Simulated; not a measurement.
# Ni3Se2: response to equal strain of all cell vectors

A series on Ni3Se2: equal strain of all cell vectors, -2 to +2 %; the shape is held and the atoms relax. Wanted: energy, stress and any gap along the series.

Method: DFT PBEsol, scalar-relativistic, plane waves, PAW.

## Step 1: The system as given

Symmetry: R32, No. 155, trigonal system. Conventional cell: a = 5.936 Å, b = 5.936 Å, c = 7.123 Å, α = 90.00°, β = 90.00°, γ = 120.00°. Ni (site symmetry 2) has 4 Se at 2.34 to 2.36 Å and 4 Ni at 2.53 to 2.54 Å in its first shell of neighbours. Se (site symmetry 3) has 6 Ni at 2.34 to 2.36 Å in its first shell of neighbours.

Structure file:

```
CELL_PARAMETERS angstrom
2.96815 1.71366 2.37450
-2.96815 1.71366 2.37450
0.00000 -3.42732 2.37450
ATOMIC_POSITIONS crystal
Ni 0.00000 0.24726 0.75274
Ni 0.75274 0.00000 0.24726
Ni 0.24726 0.75274 0.00000
Se 0.26008 0.26008 0.26008
Se 0.73992 0.73992 0.73992
```

This cell was relaxed beforehand with the same method: volume 14.49 Å³/atom, gap on the mesh none (metal).

The unstrained cell comes from an earlier run at this level (5 atoms, E(σ→0) -28264.8589 eV, gap none (metal)).

## Step 2: The cell strained by -1.0 %

input.yaml

```yaml
crystal:
  lattice:
    - [2.9384642167, 1.6965231065, 2.350751177]
    - [-2.9384642167, 1.6965231065, 2.350751177]
    - [0.0, -3.393046213, 2.3507511771]
  atoms:
    - { symbol: Ni, position: [0.0, 0.2472634175, 0.7527365825] }
    - { symbol: Ni, position: [0.7527365825, 0.0, 0.2472634175] }
    - { symbol: Ni, position: [0.2472634175, 0.7527365825, 0.0] }
    - { symbol: Se, position: [0.2600779677, 0.2600779677, 0.2600779677] }
    - { symbol: Se, position: [0.7399220323, 0.7399220323, 0.7399220323] }
basis:
  ecutwfc: 420
kpoints:
  mp_grid: { grid: [12, 12, 12] }
hamiltonian:
  xc: pbesol
scf:
  occupations: { method: gaussian, width: 0.1 }
output:
  forces: true
  stress: true
  eigenvalues: true
relax:
  adjacent_minimum: "off"
  f_tol: 0.008
  max_steps: 40
```

The run is started by

```bash
$ dft run input.yaml --threads 1 --pin off --max-ram 2560MiB --backend cpu --events-out ev --progress --plain --runs-dir out
```

Log (excerpt; [...] marks lines left out):

```text
Warning: output.stress: scf.convergence.dr2_threshold = 6.4e-8 eV (the default of a walk held to its f_tol) is looser than the 5e-10 eV advised for a printed stress (1e-10 eV for each atom of the cell: 5). What an SCF threshold leaves in a stress goes as its square root, and in the free [...]
Warning: RAYON_NUM_THREADS=1 ignored (pool sized by the plan → 1); use --threads N
[...]
Pseudopotentials: kind: paw
Pseudopotential: Ni, paw, valence charge 18, recommended cutoff 420 eV (normal), Ni.paw
Pseudopotential: Se, paw, valence charge 16, recommended cutoff 420 eV (normal), Se.paw
Functional definition: PBEsol
[...]
Crystal: 5 atoms, lattice volume = 70.313 Å³
Basis set: ecut = 420 eV, 1357 PW (Γ), exchange–correlation on 60×60×60 points (8 copies of the dense FFT grid, shifted against one another)
Bands: 52, of which v1, the nominal top of the filled ones, is band 43 counted from 1 (42 counted from 0)
Symmetry: 6 space group operations
Space group: R32 (ITA 155), of the structure as read, at distance tolerance 4.1e-5 Å
k-points: 189 of 1728 (time reversal used)
[...]
SCF iter   1: F=—  HF=-28264.861223 eV  |F-HF|=—  |Δ(HF+E_count)|=         —  Δρ=1.96e-2  dr2=1.43e-1  ethr=1.77e-3  ⟨swp⟩=5.4  Hψ=34596  notcnv=0  defer=82
[...]
relax step   1: F+E_penalty+E_count = -28264.83332764 eV  Δ(F+E_penalty+E_count) = +0.000e0 eV  max|allowed force component| = 2.074e-1 eV/Å  Δτ_max = 0.0000 Å  (6 SCF iters, dr2 threshold 1.60e-6 eV, accepted)
[...]
relax step   3: F+E_penalty+E_count = -28264.83714596 eV  Δ(F+E_penalty+E_count) = -1.188e-3 eV  max|allowed force component| = 1.674e-3 eV/Å  Δτ_max = 0.0109 Å  (5 SCF iters, dr2 threshold 8.26e-7 eV, accepted)
[...]
relax step   4: F+E_penalty+E_count = -28264.83714601 eV  Δ(F+E_penalty+E_count) = -4.813e-8 eV  max|allowed force component| = 1.713e-3 eV/Å  Δτ_max = 0.0000 Å  (3 SCF iters, accepted)
SCF converged after 3 iterations
Free energy (F): -28264.837146 eV
[...]
E sigma→0 (E₀):  -28264.832174 eV
Entropy (-TS):   -0.009944 eV (-1.989 meV/atom)
Fermi energy:    15.217651 eV
[...]
--- Forces (eV/Å), atoms counted from 1 ---
  atom   1  Ni    -0.00009754     0.00016895    -0.00000000
  atom   2  Ni    -0.00009754    -0.00016895     0.00000000
  atom   3  Ni     0.00019508     0.00000000     0.00000000
  atom   4  Se     0.00000000     0.00000000     0.00171342
  atom   5  Se     0.00000000    -0.00000000    -0.00171342
[...]
--- Stress (GPa, compression-positive) ---
        4.312822      -0.000000       0.000000
        0.000000       4.312822      -0.000000
        0.000000      -0.000000       3.739227
  P = ⅓ Tr σ = 4.1216 GPa (41.216 kbar)
--- Band table (eV; the first three rows and the last of 189) ---
[...]
--- Relaxed structure (4 steps of the walk, 4 accepted, 0 SCFs on fresh bases) ---
  F+E_penalty+E_count = -28264.83714601 eV   max|allowed force component| = 1.713e-3 eV/Å
  atoms:
    - { symbol: Ni, position: [0.0, 0.24661701529451918, 0.7533829847054807] }
    - { symbol: Ni, position: [0.7533829847054807, -5.551115123125783e-17, 0.24661701529451913] }
    - { symbol: Ni, position: [0.24661701529451918, 0.7533829847054807, 0.0] }
    - { symbol: Se, position: [0.26285807002301187, 0.26285807002301187, 0.26285807002301187] }
    - { symbol: Se, position: [0.7371419299769881, 0.7371419299769881, 0.7371419299769881] }
```

Wall time 3.5 min (1 thread of Arm Neoverse V2, shared host); peak memory 0.71 GiB.

Step by step:

| step | E - E(step 1) (eV/cell) | largest force component (eV/Å) |
| --- | --- | --- |
| 1 | 0.0000 | 0.2074 |
| 2 | -0.0026 | 0.1149 |
| 3 | -0.0038 | 0.0017 |
| 4 | -0.0038 | 0.0017 |

Step 1 is the start.

The cell is held at each strain. Atoms start from the nearest strain of the same sign that is done.

## Step 3: The cell strained by +1.0 %

input.yaml, as its differences from that of step 2:

```diff
@@ -2,5 +2,5 @@
   lattice:
-    - [2.9384642167, 1.6965231065, 2.350751177]
-    - [-2.9384642167, 1.6965231065, 2.350751177]
-    - [0.0, -3.393046213, 2.3507511771]
+    - [2.9978271302, 1.7307963006, 2.3982410998]
+    - [-2.9978271302, 1.7307963006, 2.3982410998]
+    - [0.0, -3.4615926011, 2.3982410998]
   atoms:
```

The run is started by

```bash
$ dft run input.yaml --threads 1 --pin off --max-ram 2560MiB --backend cpu --events-out ev --progress --plain --runs-dir out
```

Log (excerpt; [...] marks lines left out):

```text
Warning: output.stress: scf.convergence.dr2_threshold = 6.4e-8 eV (the default of a walk held to its f_tol) is looser than the 5e-10 eV advised for a printed stress (1e-10 eV for each atom of the cell: 5). What an SCF threshold leaves in a stress goes as its square root, and in the free [...]
Warning: RAYON_NUM_THREADS=1 ignored (pool sized by the plan → 1); use --threads N
[...]
Pseudopotentials: kind: paw
Pseudopotential: Ni, paw, valence charge 18, recommended cutoff 420 eV (normal), Ni.paw
Pseudopotential: Se, paw, valence charge 16, recommended cutoff 420 eV (normal), Se.paw
Functional definition: PBEsol
[...]
Crystal: 5 atoms, lattice volume = 74.661 Å³
Basis set: ecut = 420 eV, 1425 PW (Γ), exchange–correlation on 60×60×60 points (8 copies of the dense FFT grid, shifted against one another)
Bands: 52, of which v1, the nominal top of the filled ones, is band 43 counted from 1 (42 counted from 0)
Symmetry: 6 space group operations
Space group: R32 (ITA 155), of the structure as read, at distance tolerance 4.2e-5 Å
[...]
--- Forces (eV/Å), atoms counted from 1 ---
  atom   1  Ni     0.00063562    -0.00110092     0.00000000
  atom   2  Ni     0.00063562     0.00110092    -0.00000000
  atom   3  Ni    -0.00127123     0.00000000     0.00000000
  atom   4  Se    -0.00000000     0.00000000     0.00044431
  atom   5  Se    -0.00000000    -0.00000000    -0.00044431
[...]
--- Stress (GPa, compression-positive) ---
       -3.602133      -0.000000       0.000000
        0.000000      -3.602133       0.000000
        0.000000       0.000000      -3.172977
  P = ⅓ Tr σ = -3.4591 GPa (-34.591 kbar)
--- Band table (eV; the first three rows and the last of 189) ---
[...]
--- Relaxed structure (4 steps of the walk, 4 accepted, 0 SCFs on fresh bases) ---
  F+E_penalty+E_count = -28264.83971312 eV   max|allowed force component| = 1.271e-3 eV/Å
  atoms:
    - { symbol: Ni, position: [-5.551115123125783e-17, 0.24783235843955503, 0.7521676415604448] }
    - { symbol: Ni, position: [0.7521676415604447, -1.1102230246251565e-16, 0.2478323584395551] }
    - { symbol: Ni, position: [0.24783235843955506, 0.7521676415604446, 0.0] }
    - { symbol: Se, position: [0.25718914840105955, 0.25718914840105955, 0.25718914840105966] }
    - { symbol: Se, position: [0.74281085159894, 0.74281085159894, 0.7428108515989402] }
```

Wall time 3.8 min (1 thread of Arm Neoverse V2, shared host); peak memory 0.74 GiB.

Relaxation path:

| step | E - E(step 1) (eV/cell) | largest force component (eV/Å) |
| --- | --- | --- |
| 1 | 0.0000 | 0.1894 |
| 2 | -0.0026 | 0.1056 |
| 3 | -0.0037 | 0.0018 |
| 4 | -0.0037 | 0.0013 |

Step 1 is the start.

## Step 4: Strain -2.0 %

input.yaml

```yaml
crystal:
  lattice:
    - [2.9087827599, 1.6793865095, 2.3270062156]
    - [-2.9087827599, 1.6793865095, 2.3270062156]
    - [0.0, -3.3587730189, 2.3270062157]
  atoms:
    - { symbol: Ni, position: [0.0, 0.2466170153, 0.7533829847] }
    - { symbol: Ni, position: [0.7533829847, 0.0, 0.2466170153] }
    - { symbol: Ni, position: [0.2466170153, 0.7533829847, 0.0] }
    - { symbol: Se, position: [0.26285807, 0.26285807, 0.26285807] }
    - { symbol: Se, position: [0.73714193, 0.73714193, 0.73714193] }
basis:
  ecutwfc: 420
kpoints:
  mp_grid: { grid: [12, 12, 12] }
hamiltonian:
  xc: pbesol
scf:
  occupations: { method: gaussian, width: 0.1 }
output:
  forces: true
  stress: true
  eigenvalues: true
relax:
  adjacent_minimum: "off"
  f_tol: 0.008
  max_steps: 40
```

The run is started by

```bash
$ dft run input.yaml --threads 1 --pin off --max-ram 2560MiB --backend cpu --events-out ev --progress --plain --runs-dir out
```

Log (excerpt; [...] marks lines left out):

```text
Warning: output.stress: scf.convergence.dr2_threshold = 6.4e-8 eV (the default of a walk held to its f_tol) is looser than the 5e-10 eV advised for a printed stress (1e-10 eV for each atom of the cell: 5). What an SCF threshold leaves in a stress goes as its square root, and in the free [...]
Warning: RAYON_NUM_THREADS=1 ignored (pool sized by the plan → 1); use --threads N
[...]
Pseudopotentials: kind: paw
Pseudopotential: Ni, paw, valence charge 18, recommended cutoff 420 eV (normal), Ni.paw
Pseudopotential: Se, paw, valence charge 16, recommended cutoff 420 eV (normal), Se.paw
Functional definition: PBEsol
[...]
Crystal: 5 atoms, lattice volume = 68.204 Å³
Basis set: ecut = 420 eV, 1345 PW (Γ), exchange–correlation on 60×60×60 points (8 copies of the dense FFT grid, shifted against one another)
Bands: 52, of which v1, the nominal top of the filled ones, is band 43 counted from 1 (42 counted from 0)
Symmetry: 6 space group operations
Space group: R32 (ITA 155), of the structure as read, at distance tolerance 4.1e-5 Å
[...]
--- Forces (eV/Å), atoms counted from 1 ---
  atom   1  Ni     0.00053496    -0.00092658     0.00000000
  atom   2  Ni     0.00053496     0.00092658    -0.00000000
  atom   3  Ni    -0.00106992     0.00000000    -0.00000000
  atom   4  Se     0.00000000     0.00000000     0.00139967
  atom   5  Se     0.00000000    -0.00000000    -0.00139967
[...]
--- Stress (GPa, compression-positive) ---
        9.356929       0.000000       0.000000
        0.000000       9.356929      -0.000000
        0.000000      -0.000000       8.063628
  P = ⅓ Tr σ = 8.9258 GPa (89.258 kbar)
--- Band table (eV; the first three rows and the last of 189) ---
[...]
--- Relaxed structure (4 steps of the walk, 4 accepted, 0 SCFs on fresh bases) ---
  F+E_penalty+E_count = -28264.75226862 eV   max|allowed force component| = 1.400e-3 eV/Å
  atoms:
    - { symbol: Ni, position: [-5.551115123125783e-17, 0.24597326463893304, 0.7540267353610668] }
    - { symbol: Ni, position: [0.754026735361067, 5.551115123125783e-17, 0.24597326463893315] }
    - { symbol: Ni, position: [0.2459732646389331, 0.754026735361067, 5.551115123125783e-17] }
    - { symbol: Se, position: [0.26560783160270757, 0.26560783160270757, 0.2656078316027076] }
    - { symbol: Se, position: [0.7343921683972925, 0.7343921683972925, 0.7343921683972927] }
```

Wall time 3.5 min (1 thread of Arm Neoverse V2, shared host); peak memory 0.71 GiB.

Relaxation path:

| step | E - E(step 1) (eV/cell) | largest force component (eV/Å) |
| --- | --- | --- |
| 1 | 0.0000 | 0.2149 |
| 2 | -0.0027 | 0.1184 |
| 3 | -0.0039 | 0.0012 |
| 4 | -0.0039 | 0.0014 |

Step 1 is the start.

## Step 5: The cell strained by +2.0 %

input.yaml

```yaml
crystal:
  lattice:
    - [3.0275085869, 1.7479328976, 2.4219860612]
    - [-3.0275085869, 1.7479328976, 2.4219860612]
    - [0.0, -3.4958657952, 2.4219860612]
  atoms:
    - { symbol: Ni, position: [0.0, 0.2478323584, 0.7521676416] }
    - { symbol: Ni, position: [0.7521676416, 0.0, 0.2478323584] }
    - { symbol: Ni, position: [0.2478323584, 0.7521676416, 0.0] }
    - { symbol: Se, position: [0.2571891484, 0.2571891484, 0.2571891484] }
    - { symbol: Se, position: [0.7428108516, 0.7428108516, 0.7428108516] }
basis:
  ecutwfc: 420
kpoints:
  mp_grid: { grid: [12, 12, 12] }
hamiltonian:
  xc: pbesol
scf:
  occupations: { method: gaussian, width: 0.1 }
output:
  forces: true
  stress: true
  eigenvalues: true
relax:
  adjacent_minimum: "off"
  f_tol: 0.008
  max_steps: 40
```

The run is started by

```bash
$ dft run input.yaml --threads 1 --pin off --max-ram 2560MiB --backend cpu --events-out ev --progress --plain --runs-dir out
```

Log (excerpt; [...] marks lines left out):

```text
Warning: output.stress: scf.convergence.dr2_threshold = 6.4e-8 eV (the default of a walk held to its f_tol) is looser than the 5e-10 eV advised for a printed stress (1e-10 eV for each atom of the cell: 5). What an SCF threshold leaves in a stress goes as its square root, and in the free [...]
Warning: RAYON_NUM_THREADS=1 ignored (pool sized by the plan → 1); use --threads N
[...]
Pseudopotentials: kind: paw
Pseudopotential: Ni, paw, valence charge 18, recommended cutoff 420 eV (normal), Ni.paw
Pseudopotential: Se, paw, valence charge 16, recommended cutoff 420 eV (normal), Se.paw
Functional definition: PBEsol
[...]
Crystal: 5 atoms, lattice volume = 76.901 Å³
Basis set: ecut = 420 eV, 1497 PW (Γ), exchange–correlation on 60×60×60 points (8 copies of the dense FFT grid, shifted against one another)
Bands: 52, of which v1, the nominal top of the filled ones, is band 43 counted from 1 (42 counted from 0)
Symmetry: 6 space group operations
Space group: R32 (ITA 155), of the structure as read, at distance tolerance 4.3e-5 Å
[...]
--- Forces (eV/Å), atoms counted from 1 ---
  atom   1  Ni     0.00167986    -0.00290960     0.00000000
  atom   2  Ni     0.00167986     0.00290960     0.00000000
  atom   3  Ni    -0.00335972     0.00000000     0.00000000
  atom   4  Se     0.00000000     0.00000000     0.00001011
  atom   5  Se     0.00000000    -0.00000000    -0.00001011
[...]
--- Stress (GPa, compression-positive) ---
       -6.641387       0.000000      -0.000000
        0.000000      -6.641387       0.000000
       -0.000000       0.000000      -5.889333
  P = ⅓ Tr σ = -6.3907 GPa (-63.907 kbar)
--- Band table (eV; the first three rows and the last of 189) ---
[...]
--- Relaxed structure (4 steps of the walk, 4 accepted, 0 SCFs on fresh bases) ---
  F+E_penalty+E_count = -28264.77017684 eV   max|allowed force component| = 3.360e-3 eV/Å
  atoms:
    - { symbol: Ni, position: [5.551115123125783e-17, 0.2483627515006412, 0.751637248499359] }
    - { symbol: Ni, position: [0.751637248499359, 5.551115123125783e-17, 0.24836275150064122] }
    - { symbol: Ni, position: [0.24836275150064122, 0.751637248499359, 0.0] }
    - { symbol: Se, position: [0.2542621612116649, 0.2542621612116649, 0.2542621612116649] }
    - { symbol: Se, position: [0.7457378387883353, 0.7457378387883353, 0.7457378387883353] }
```

Run time: 3.8 min. Hardware: 1 thread of Arm Neoverse V2, shared host; peak memory 0.75 GiB.

The steps of the relaxation:

| step | E - E(step 1) (eV/cell) | largest force component (eV/Å) |
| --- | --- | --- |
| 1 | 0.0000 | 0.1850 |
| 2 | -0.0026 | 0.1036 |
| 3 | -0.0037 | 0.0039 |
| 4 | -0.0037 | 0.0034 |

Step 1 is the start.

## Step 6: The series

Lengths are those of the vectors of the cell that was run; stresses in GPa:

```tsv
strain (%)	ΔE (meV/atom)	a (Å)	b (Å)	c (Å)	σxx	σyy	σzz
-2.0	22.3	4.086	4.086	4.086	9.36	9.36	8.06
-1.0	5.3	4.128	4.128	4.128	4.31	4.31	3.74
+0.0	0.0	4.170	4.170	4.170	0.02	0.02	0.00
+1.0	4.9	4.211	4.211	4.211	-3.60	-3.60	-3.17
+2.0	18.8	4.253	4.253	4.253	-6.64	-6.64	-5.89
```

ΔE is over the unstrained cell. Stress in GPa, positive in compression, on the Cartesian axes of the input. 

## Step 7: Summary of results

| quantity | value |
| --- | --- |
| largest energy cost | 22.3 meV/atom at -2.0 % |
| (1/V) d²E/dε² at zero strain, cubic fit | 1137 GPa |

What this shows: The curvature of the energy, 1137 GPa, is nine times the bulk modulus at fixed shape. Compression by 2 % costs 22.3 meV/atom and stretching 18.8. The final runs have no spin polarisation, so a magnetic state may lie lower.
